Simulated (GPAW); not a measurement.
**HgS in GPAW: convergence with k mesh**

Crystal: HgS.

```
Hg S
1.0
     0.00000    2.79076    2.79076
     2.79076    0.00000    2.79076
     2.79076    2.79076    0.00000
Hg S
1 1
Direct
  0.00000 0.00000 0.00000
  0.50000 0.50000 0.50000
```

Measurements of this composition are mostly on another form, of space group No. 152.

```yaml
Program: GPAW 26.7.0
Task: convergence study
Functional: PBE
Potentials_or_basis: GPAW PAW data sets (gpaw-data 1.2.1)
Cutoff: 600 eV
Basis: pw
k_mesh: 2 × 2 × 2
Occupations: fermi-dirac, width 0.05 eV
Spin: no spin polarisation
```

These are the settings of the first run; the series varies k mesh, with any setting tied to it.

Hardware: 1 thread of Arm Neoverse V1, on a shared host.

| k mesh | energy less the tightest run, at zero smearing (meV/atom) | pressure (GPa) | SCF cycles | CPU time (s) | peak memory (GiB) |
| --- | --- | --- | --- | --- | --- |
| 2 × 2 × 2 | 407.68 | 5.12 | 10 | 4.4 | 0.14 |
| 3 × 3 × 3 | 181.32 | 2.54 | 9 | 4.5 | 0.14 |
| 4 × 4 × 4 | 4.91 | 0.38 | 9 | 6.7 | 0.14 |
| 5 × 5 × 5 | 3.11 | 0.07 | 9 | 7.8 | 0.14 |
| 6 × 6 × 6 | 12.07 | 0.17 | 10 | 12 | 0.15 |
| 8 × 8 × 8 | -1.38 | -0.24 | 9 | 18 | 0.16 |
| 9 × 9 × 9 | 2.95 | -0.17 | 10 | 22 | 0.16 |
| 11 × 11 × 11 | 0.00 | -0.19 | 9 | 32 | 0.18 |

Against the tightest run, the pressure stays within 0.1 GPa from 8 × 8 × 8 on. Not settled before the last step: the energy (to 1 meV/atom). Meshes of other sizes hit other points, so gaps and Fermi surfaces needn't settle smoothly. The tightest run that finished is the yardstick and may itself not be fully converged.

Spin-orbit coupling is left out, which matters for the levels of Hg.
